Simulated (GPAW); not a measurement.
Crystal: Fe.

```
CELL_PARAMETERS angstrom
0.00000 1.94174 1.96511
1.49844 0.00000 1.96511
1.49844 1.94174 0.00000
ATOMIC_POSITIONS crystal
Fe 0.00000 0.00000 0.00000
```

Base run:

| Property | Result |
| --- | --- |
| Program | GPAW 26.7.0 |
| Functional | PBEsol |
| Potentials or basis | PAW data sets generated in the run's folder for this functional |
| Cutoff | 600 eV |
| Basis | pw |
| k mesh | 11 × 11 × 11 |
| Occupations | fermi-dirac, width 0.05 eV |
| Spin | collinear spin, ferromagnetic start |
| Starting moments | [3.0] μB |
| Hubbard terms | Fe d U = 4 eV |

Its results: pressure 21.7 GPa; net moment 2.95 μB per cell; site moments Fe +3.10 μB.

Question: The run is repeated on the same cell with these changes: hubbard terms from Fe d U = 4 eV to Fe d U = 8 eV. What comes out?

Answer: Pressure 42.7 GPa; net moment 3.22 μB per cell; site moments Fe +3.44 μB.

Caveats: the U is typed as a test and isn't derived for this compound; the pressure on the cell as given is tens of GPa (some runs).

Timing: of two timed runs behind this (PBEsol+U band structure), the shorter took 53 s of wall time and the longer 90 s, on one thread of Arm Neoverse V2. The hosts were shared with other jobs, which can slow a run.
